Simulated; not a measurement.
**AlN: relaxing cell and atoms and elastic constants**

Aim: for AlN, 2 runs in a chain (relaxing cell and atoms and elastic constants).

Program: an electronic-structure code. Level of theory: DFT LDA, scalar-relativistic, plane waves, PAW. These are calculated values, not measurements.

**Experimental background.**

From a printed reference work, monograph, for a bulk crystal of AlN: lattice constant a 3.11197 ± 0.00002 Å.

From “Self-assembly of well-separated AlN nanowires directly on sputtered metallic TiN films”, 2019, arxiv:1910.07391, for a bulk crystal of AlN: lattice constant c 4.9808 Å.

The runs below are set against these values where they give the same quantity.

### 1 The system as given

The structure is hexagonal, space group P6_3mc (No. 186). Conventional cell: a = 3.110 Å, b = 3.110 Å, c = 4.980 Å, α = 90.00°, β = 90.00°, γ = 120.00°. Al (site symmetry 3m) is surrounded by 4 N at 1.89 to 1.90 Å. Around N (site symmetry 3m) lie 4 Al at 1.89 to 1.90 Å.

As a file:

```xyz
4
Lattice="3.1100 0.0000 0.0000 -1.5550 2.6933 0.0000 0.0000 0.0000 4.9800" Properties=species:S:1:pos:R:3 pbc="T T T"
Al    0.0000    1.7956    0.0000
Al    1.5550    0.8978    2.4900
N     0.0000    1.7956    1.9024
N     1.5550    0.8978    4.3924
```

### 2 Relaxing cell and atoms: AlN, no spin

The input, input.yaml:

```yaml
crystal:
  lattice:
    - [3.11, 0.0, 0.0]
    - [-1.555, 2.69333901, 0.0]
    - [0.0, 0.0, 4.98]
  atoms:
    - { symbol: Al, position: [0.3333333333, 0.6666666667, 0.0] }
    - { symbol: Al, position: [0.6666666667, 0.3333333333, 0.5] }
    - { symbol: "N", position: [0.3333333333, 0.6666666667, 0.382] }
    - { symbol: "N", position: [0.6666666667, 0.3333333333, 0.882] }
scf:
  occupations: { method: fixed }
output:
  forces: true
  stress: true
  eigenvalues: true
  write_density: true
  write_potential: true
  elf: true
  volumetric_format: npy
hamiltonian:
  xc: lda
relax:
  f_tol: 0.003
  max_steps: 60
  cell: { stress_tol: 0.02 }
kpoints:
  mp_grid: { grid: [8, 8, 4] }
```

Run with:

```sh
$ dft run input.yaml --threads 8 --pin off --max-ram 16384MiB --backend cpu --events-out ev --progress --plain --runs-dir out
```

Log:

```text
Warning: RAYON_NUM_THREADS=8 ignored (pool sized by the plan → 8); use --threads N
Engine: dft, x86_64-unknown-linux-gnu
Pseudopotentials: kind: paw
Pseudopotential: Al, paw, valence charge 3, recommended cutoff 420 eV (normal), Al.paw
Pseudopotential: N, paw, valence charge 5, recommended cutoff 420 eV (normal), N.paw
Functional definition: SPW92
  exchange = slater_x
  correlation = pw_c
Crystal: 4 atoms, lattice volume = 41.714 Å³
Basis set: ecut = 420 eV, 809 PW (Γ)
Bands: 12, of which v1, the nominal top of the filled ones, is band 8 counted from 1 (7 counted from 0)
Symmetry: 12 space group operations
Space group: P63mc (ITA 186), of the structure as read, at distance tolerance 3.5e-5 Å
k-points: 30 of 256 (time reversal used)
Non-local potential: Al, projectors of the file, l = 0: 2, l = 1: 2, l = 2: 1
Non-local potential: N, projectors of the file, l = 0: 2, l = 1: 2, l = 2: 1
PAW form: soft (Blöchl's): semilocal exchange-correlation on the pseudo side does not see the compensation charge
PAW frozen core: Al, regenerated for the run's functional, and the local potential with it (the file was generated under x = pbe(κ = 0.804, μ = 0.2195149727645171), c = pbe(β = 0.06672455060314922))
PAW frozen core: N, regenerated for the run's functional, and the local potential with it (the file was generated under x = pbe(κ = 0.804, μ = 0.2195149727645171), c = pbe(β = 0.06672455060314922))
PAW one-centre angular grid: Al, 110 points (default); XC on 64 Gauss nodes
PAW one-centre angular grid: N, 110 points (default); XC on 64 Gauss nodes
Initial density: superposition of atomic densities (neutral atoms: chi_scale 0, normalization atom), corrected by the library's trained network
Initial wavefunctions: pseudopotential atomic-orbital guess
Functional: x = slater, c = lda
SCF iter   1: F=—  HF=-1779.715155 eV  |F-HF|=—  |Δ(HF+E_count)|=         —  Δρ=9.31e-3  dr2=4.16e-2  ethr=1.77e-3  ⟨swp⟩=5.0  Hψ=2004  notcnv=0  defer=55
preconditioner: auto → none  [insulator: Δε(μ)=4.152 eV  Ē_g=12.911 eV  n_scr=2 (ndim 8)  ℏωp=23.0 eV  f_vac=0.000  ε∞_Penn≈4.2]
SCF iter   2: F=—  HF=-1779.704458 eV  |F-HF|=—  |Δ(HF+E_count)|=   1.07e-2  Δρ=5.06e-3  dr2=6.11e-3  ethr=2.60e-4  ⟨swp⟩=2.6  Hψ=855  notcnv=0  defer=60
SCF iter   3: F=—  HF=-1779.702479 eV  |F-HF|=—  |Δ(HF+E_count)|=   1.98e-3  Δρ=1.48e-3  dr2=3.91e-4  ethr=3.82e-5  ⟨swp⟩=2.1  Hψ=604  notcnv=0  defer=60
SCF iter   4: F=—  HF=-1779.702293 eV  |F-HF|=—  |Δ(HF+E_count)|=   1.86e-4  Δρ=1.19e-4  dr2=2.29e-6  ethr=2.44e-6  ⟨swp⟩=2.5  Hψ=618  notcnv=0  defer=60
SCF iter   5: F=—  HF=-1779.702291 eV  |F-HF|=—  |Δ(HF+E_count)|=   2.27e-6  Δρ=6.72e-6  dr2=7.04e-9  ethr=1.43e-8  ⟨swp⟩=2.1  Hψ=601  notcnv=0  defer=2
SCF iter   6: F=-1779.702291 eV  HF=-1779.702291 eV  |F-HF|=2.59e-11  |Δ(HF+E_count)|=   1.63e-9  Δρ=6.66e-7  dr2=8.94e-11  ethr=4.40e-11  ⟨swp⟩=6.0  Hψ=2487  notcnv=0
SCF 1 converged in 6 iterations: F = -1779.702291 eV  dr2 = 8.94e-11
relax step   1: F+E_penalty+E_count = -1779.70229097 eV  Δ(F+E_penalty+E_count) = +0.000e0 eV  max|allowed force component| = 1.575e-2 eV/Å  Δτ_max = 0.0000 Å  P = -4.272 GPa  Ω = 41.714 Å³  (6 SCF iters, dr2 threshold 1.00e-7 eV, accepted)
Crystal: 4 atoms, lattice volume = 41.277 Å³
Basis set: ecut = 420 eV, 785 PW (Γ)
Initial density: handed on by an earlier stage of this run
Initial wavefunctions: those handed on with the density
iter 1 solved again at ethr=1.81e-5 eV; its pass at ethr=3.10e-3 eV (dr2=2.89e-3 eV) is discarded
SCF iter   1: F=—  HF=-1779.713799 eV  |F-HF|=—  |Δ(HF+E_count)|=         —  Δρ=2.53e-3  dr2=2.98e-3  ethr=1.81e-5  ⟨swp⟩=1.4  Hψ=1967  notcnv=0  defer=58
preconditioner: auto → none  [insulator: Δε(μ)=4.344 eV  Ē_g=13.082 eV  n_scr=2 (ndim 8)  ℏωp=23.1 eV  f_vac=0.000  ε∞_Penn≈4.1]
SCF iter   2: F=—  HF=-1779.712997 eV  |F-HF|=—  |Δ(HF+E_count)|=   8.02e-4  Δρ=1.21e-3  dr2=4.30e-4  ethr=1.81e-5  ⟨swp⟩=2.0  Hψ=633  notcnv=0  defer=60
SCF iter   3: F=—  HF=-1779.712855 eV  |F-HF|=—  |Δ(HF+E_count)|=   1.41e-4  Δρ=2.18e-4  dr2=1.41e-5  ethr=2.69e-6  ⟨swp⟩=2.1  Hψ=593  notcnv=0  defer=55
SCF iter   4: F=—  HF=-1779.712845 eV  |F-HF|=—  |Δ(HF+E_count)|=   1.06e-5  Δρ=1.77e-5  dr2=6.32e-8  ethr=2.50e-9  ⟨swp⟩=7.9  Hψ=2842  notcnv=0
SCF iter   5: F=-1779.712845 eV  HF=-1779.712845 eV  |F-HF|=1.17e-10  |Δ(HF+E_count)|=   1.44e-8  Δρ=1.18e-6  dr2=2.51e-10  ethr=3.95e-10  ⟨swp⟩=5.0  Hψ=1979  notcnv=0
SCF 2 converged in 5 iterations: F = -1779.712845 eV  dr2 = 2.51e-10
relax step   2: F+E_penalty+E_count = -1779.71284471 eV  Δ(F+E_penalty+E_count) = -1.055e-2 eV  max|allowed force component| = 8.918e-3 eV/Å  Δτ_max = 0.0000 Å  P = -2.113 GPa  Ω = 41.277 Å³  energy of the carried Pulay correction = +1.816e-3 eV  (5 SCF iters, dr2 threshold 4.00e-7 eV, accepted)
Crystal: 4 atoms, lattice volume = 40.857 Å³
iter 1 solved again at ethr=1.72e-5 eV; its pass at ethr=3.10e-3 eV (dr2=2.75e-3 eV) is discarded
SCF iter   1: F=—  HF=-1779.718232 eV  |F-HF|=—  |Δ(HF+E_count)|=         —  Δρ=2.48e-3  dr2=2.84e-3  ethr=1.72e-5  ⟨swp⟩=1.4  Hψ=1968  notcnv=0  defer=58
preconditioner: auto → none  [insulator: Δε(μ)=4.434 eV  Ē_g=13.161 eV  n_scr=2 (ndim 8)  ℏωp=23.2 eV  f_vac=0.000  ε∞_Penn≈4.1]
SCF iter   2: F=—  HF=-1779.717459 eV  |F-HF|=—  |Δ(HF+E_count)|=   7.73e-4  Δρ=1.17e-3  dr2=3.95e-4  ethr=1.72e-5  ⟨swp⟩=2.0  Hψ=632  notcnv=0  defer=60
SCF iter   3: F=—  HF=-1779.717330 eV  |F-HF|=—  |Δ(HF+E_count)|=   1.30e-4  Δρ=2.12e-4  dr2=1.31e-5  ethr=2.47e-6  ⟨swp⟩=2.1  Hψ=592  notcnv=0  defer=54
SCF iter   4: F=-1779.717319 eV  HF=-1779.717319 eV  |F-HF|=2.16e-8  |Δ(HF+E_count)|=   1.04e-5  Δρ=1.77e-5  dr2=6.22e-8  ethr=2.50e-9  ⟨swp⟩=8.2  Hψ=2870  notcnv=0
SCF 3 converged in 4 iterations: F = -1779.717319 eV  dr2 = 6.22e-8
relax step   3: F+E_penalty+E_count = -1779.71731927 eV  Δ(F+E_penalty+E_count) = -4.475e-3 eV  max|allowed force component| = 2.865e-4 eV/Å  Δτ_max = 0.0000 Å  P = +0.059 GPa  Ω = 40.857 Å³  energy of the carried Pulay correction = +3.578e-3 eV  (4 SCF iters, dr2 threshold 4.00e-7 eV, accepted)
[... 8 lines left out ...]
relax step   4: F+E_penalty+E_count = -1779.71726992 eV  Δ(F+E_penalty+E_count) = +4.935e-5 eV  max|allowed force component| = 6.566e-3 eV/Å  Δτ_max = 0.0003 Å  P = +0.001 GPa  Ω = 40.868 Å³  energy of the carried Pulay correction = +3.530e-3 eV  (4 SCF iters, dr2 threshold 9.36e-9 eV, rejected (line search))
[... 9 lines left out ...]
relax step   5: F+E_penalty+E_count = -1779.71729112 eV  Δ(F+E_penalty+E_count) = +2.815e-5 eV  max|allowed force component| = 1.794e-4 eV/Å  Δτ_max = 0.0000 Å  P = +0.022 GPa  Ω = 40.864 Å³  energy of the carried Pulay correction = +3.548e-3 eV  (5 SCF iters, accepted)
[... 7 lines left out ...]
relax step   6: F+E_penalty+E_count = -1779.71727424 eV  Δ(F+E_penalty+E_count) = +1.689e-5 eV  max|allowed force component| = 1.895e-5 eV/Å  Δτ_max = 0.0000 Å  P = +0.000 GPa  Ω = 40.868 Å³  energy of the carried Pulay correction = +3.530e-3 eV  (4 SCF iters, accepted)
[... 9 lines left out ...]
relax step   7: F+E_penalty+E_count = -1779.71401670 eV  Δ(F+E_penalty+E_count) = +3.258e-3 eV  max|allowed force component| = 8.069e-5 eV/Å  Δτ_max = 0.0000 Å  P = -0.140 GPa  Ω = 40.868 Å³  stress off target by 1.48e-1 GPa  SCF on the basis re-selected at this cell (its energy is not comparable with the rows above)  (5 SCF iters)
[... 9 lines left out ...]
relax step   8: F+E_penalty+E_count = -1779.71413864 eV  Δ(F+E_penalty+E_count) = -1.219e-4 eV  max|allowed force component| = 3.147e-5 eV/Å  Δτ_max = 0.0000 Å  P = -0.002 GPa  Ω = 40.842 Å³  energy of the carried Pulay correction = +1.100e-4 eV  (4 SCF iters, dr2 threshold 5.48e-8 eV, accepted)
iter 1 solved again at ethr=3.51e-9 eV; its pass at ethr=3.10e-3 eV (dr2=5.61e-7 eV) is discarded
SCF iter   1: F=—  HF=-1779.713990 eV  |F-HF|=—  |Δ(HF+E_count)|=         —  Δρ=7.18e-6  dr2=3.51e-9  ethr=3.51e-9  ⟨swp⟩=3.1  Hψ=3108  notcnv=0  defer=60
preconditioner: auto → none  [insulator: Δε(μ)=4.417 eV  Ē_g=13.146 eV  n_scr=2 (ndim 8)  ℏωp=23.2 eV  f_vac=0.000  ε∞_Penn≈4.1]
SCF iter   2: F=—  HF=-1779.713990 eV  |F-HF|=—  |Δ(HF+E_count)|=  6.98e-10  Δρ=3.35e-6  dr2=9.79e-10  ethr=2.19e-11  ⟨swp⟩=2.0  Hψ=571  notcnv=0  defer=60
SCF iter   3: F=—  HF=-1779.713990 eV  |F-HF|=—  |Δ(HF+E_count)|=  3.32e-10  Δρ=1.53e-6  dr2=1.47e-10  ethr=6.12e-12  ⟨swp⟩=2.8  Hψ=612  notcnv=0  defer=60
SCF iter   4: F=-1779.713990 eV  HF=-1779.713990 eV  |F-HF|=2.27e-13  |Δ(HF+E_count)|=  9.14e-11  Δρ=8.18e-8  dr2=6.46e-13  ethr=1.00e-12  ⟨swp⟩=7.0  Hψ=2554  notcnv=0
SCF 9 converged in 4 iterations: F = -1779.713990 eV  dr2 = 6.46e-13
relax step   9: F+E_penalty+E_count = -1779.71398997 eV  Δ(F+E_penalty+E_count) = +1.487e-4 eV  max|allowed force component| = 2.183e-6 eV/Å  Δτ_max = 0.0000 Å  P = -0.004 GPa  Ω = 40.842 Å³  stress off target by 6.32e-3 GPa  SCF on the basis re-selected at this cell (its energy is not comparable with the rows above)  (4 SCF iters)
basis re-selected at this cell: Δ(F+E_penalty+E_count) = +1.487e-4 eV, ΔP = -0.002 GPa vs the last step (what re-selecting the basis moved, of the pressure what is left beyond the Pulay correction that the steps carried, after the strain that the cell walked since its last selection, with what the two solves' SCF thresholds leave and, on support functions, any second-order correction that the steps lacked; it is no measure of the basis error at this ecutwfc). This SCF's stress stands 6.32e-3 GPa from its target on what of the cell is left free (relax.cell.stress_tol is 2.00e-2 GPa) and its largest allowed force component is 2.18e-6 eV/Å (relax.f_tol is 3.00e-3 eV/Å): within both
SCF converged after 4 iterations
Free energy (F): -1779.713990 eV
Harris-Foulkes:  -1779.713990 eV  (|F-HF|=2.27e-13)
Internal energy: -1779.713990 eV  (E = F + TS)
E sigma→0 (E₀):  -1779.713990 eV
Fermi energy:    7.102124 eV
--- Per-component energies (eV) ---
  E_band       = 29.476548
  E_kinetic    = 319.543963
  E_local      = -445.255609  (includes V_loc(G=0)·N_el)
  E_nonlocal   = 115.275008
  E_hartree    = 152.624289
  E_xc         = -201.679160
  E_vxc        = -215.785290  (∫ρ·V_xc dr)
  E_paw        = -1124.218936  (= ΣΔE_a)
  E_vpaw       = -49.550288  (= ΣTr[D̂ρ^β])
  E_aug_tail   = 0.000182  (compensation charges beyond the density's cutoff)
  E_ewald      = -596.275249
  E_core_change = 0.271521  (= ΣΔE_core)
  E_smearing   = -0.000000  (= −TS)
  E_closure    = -0.000000  (closes the sum)
  Σ components = -1779.713990   (vs F -1779.713990, Δ=0.00e0)
--- Forces (eV/Å), atoms counted from 1 ---
  atom   1  Al    -0.00000000    -0.00000000     0.00000414
  atom   2  Al     0.00000000     0.00000000     0.00000414
  atom   3  N      0.00000000     0.00000000    -0.00000023
  atom   4  N     -0.00000000    -0.00000000    -0.00000023
  max |Σ_I F_I| component: 7.83e-6 eV/Å
--- Stress (GPa, compression-positive) ---
       -0.003035      -0.000000       0.000000
       -0.000000      -0.003035       0.000000
        0.000000       0.000000      -0.006318
  P = ⅓ Tr σ = -0.0041 GPa (-0.041 kbar)
--- Band table (eV; the first three rows and the last of 30) ---
  k-point 0: bands = ["-8.0626", "-5.7759", "0.9637", "6.2156", "6.2156", "6.8741", "6.8741", "7.1021", "11.5189", "13.8388", "17.7587", "18.2133"]
  k-point 1: bands = ["-7.8147", "-6.2476", "1.8054", "5.8995", "6.3067", "6.3067", "6.7723", "6.7723", "12.4487", "13.9749", "17.4143", "18.1827"]
  k-point 2: bands = ["-7.1298", "-7.1298", "3.7364", "3.7364", "6.5342", "6.5342", "6.5342", "6.5342", "13.7096", "13.7096", "17.4373", "17.4373"]
  k-point 29: bands = ["-5.3909", "-5.3909", "1.9600", "1.9600", "3.5012", "3.5012", "6.2567", "6.2567", "13.9304", "13.9304", "15.5437", "15.5437"]
--- Relaxed structure (7 steps of the walk, 6 accepted, 2 SCFs on fresh bases) ---
  F+E_penalty+E_count = -1779.71398997 eV   max|allowed force component| = 2.183e-6 eV/Å   (the final SCF, on the basis selected at the relaxed cell)
  cell:  # Å, volume = 40.8417 Å³
    - [3.0887238306839917, 1.387404435068444e-32, 4.893335144432271e-34]
    - [-1.5443619153419959, 2.674913302646722, -7.084731834974976e-19]
    - [8.757468715766247e-34, -1.3099711709104116e-18, 4.943274211511726]
  atoms:
    - { symbol: Al, position: [0.3333333333333333, 0.6666666666666666, 9.274574718579488e-6] }
    - { symbol: Al, position: [0.6666666666666666, 0.3333333333333333, 0.5000092745747186] }
    - { symbol: N, position: [0.3333333333333333, 0.6666666666666666, 0.38199072542528145] }
    - { symbol: N, position: [0.6666666666666666, 0.3333333333333333, 0.8819907254252812] }
```

Run time: 1.2 s. Hardware: 8 threads of AMD EPYC 9R45 (Zen 5), shared host; peak memory 0.43 GiB.

The steps of the relaxation:

```
step  E - E(step 1) (eV/cell)  largest force component (eV/Å)  pressure (GPa)  volume (Å³)
   1                   0.0000                          0.0158           -4.27        41.71
   2                  -0.0106                          0.0089           -2.11        41.28
   3                  -0.0150                          0.0003            0.06        40.86
   4                  -0.0150                          0.0066            0.00        40.87
   5                  -0.0150                          0.0002            0.02        40.86
   6                  -0.0150                          0.0000            0.00        40.87
   7                  -0.0117                          0.0001           -0.14        40.87
   8                  -0.0118                          0.0000            0.00        40.84
   9                  -0.0117                          0.0000            0.00        40.84
```

Step 1 is the start. Steps 7, 9 each repeat the geometry before them on a plane-wave basis chosen anew, so the energy can jump there without any move. Step 4 was tried and not accepted.

|  | before | after | change |
| --- | --- | --- | --- |
| a (Å) | 3.110 | 3.089 | -0.7 % |
| b (Å) | 3.110 | 3.089 | -0.7 % |
| c (Å) | 4.980 | 4.943 | -0.7 % |
| volume (Å³/atom) | 10.43 | 10.21 | -2.1 % |
| shortest distance (Å) | 1.889 | 1.876 | -0.7 % |
| space group (0.01 Å) | P6_3mc | P6_3mc | same |

The run keeps the 12 symmetry operations of the start, so it could not have lowered the symmetry.

Density in a lattice plane of the grid's cell (edges 3.09 and 4.94 Å, at 0.333 of the third edge), which holds Al and N.

Values in e/Å³, 12 rows by 8 columns:
```
0.44 0.19 0.24 0.62 2.04 3.60 3.38 1.36
0.36 0.16 0.19 0.52 1.80 3.46 3.13 1.19
0.21 0.10 0.12 0.29 0.78 1.48 1.28 0.56
0.14 0.09 0.10 0.17 0.33 0.48 0.45 0.27
0.17 0.16 0.17 0.18 0.14 0.11 0.12 0.16
0.32 0.35 0.35 0.29 0.12 0.06 0.07 0.18
0.43 0.54 0.53 0.40 0.20 0.08 0.09 0.26
0.36 0.48 0.46 0.32 0.20 0.13 0.14 0.23
0.21 0.27 0.26 0.19 0.13 0.10 0.11 0.14
0.14 0.16 0.15 0.13 0.12 0.12 0.12 0.12
0.17 0.13 0.14 0.20 0.28 0.36 0.34 0.25
0.32 0.16 0.19 0.41 0.91 1.58 1.38 0.70
```
Columns run along the first of these edges and rows up along the second, over one cell in 8 and 12 even steps from the bottom left corner. Atoms in the plane (fractional): Al at (0.67, 0.50), N at (0.67, 0.88).

ELF in the same plane.

Ten even steps from '0' (0.01) to '9' (0.87):
```
84226899756899
85226899512699
74225898523699
63114789878898
42112579999987
21001368999975
11111235777642
22222211000011
45555410000002
77777630000015
88888751000026
88888863000047
77877753100146
67776542101135
45665421100113
23443210000011
12222111122111
21111234555443
42113577888876
73125899999998
```
Columns run along the first of these edges and rows up along the second, over one cell in 14 and 20 even steps from the bottom left corner. Atoms in the plane (fractional): Al at (0.67, 0.50), N at (0.67, 0.88).

Both are smooth fields of the valence electrons: close to the nuclei they are not physical.

Outside the cores ELF peaks at 0.89 on the N–Al line, 0.8 Å from N.

[end of part 1 of 2]
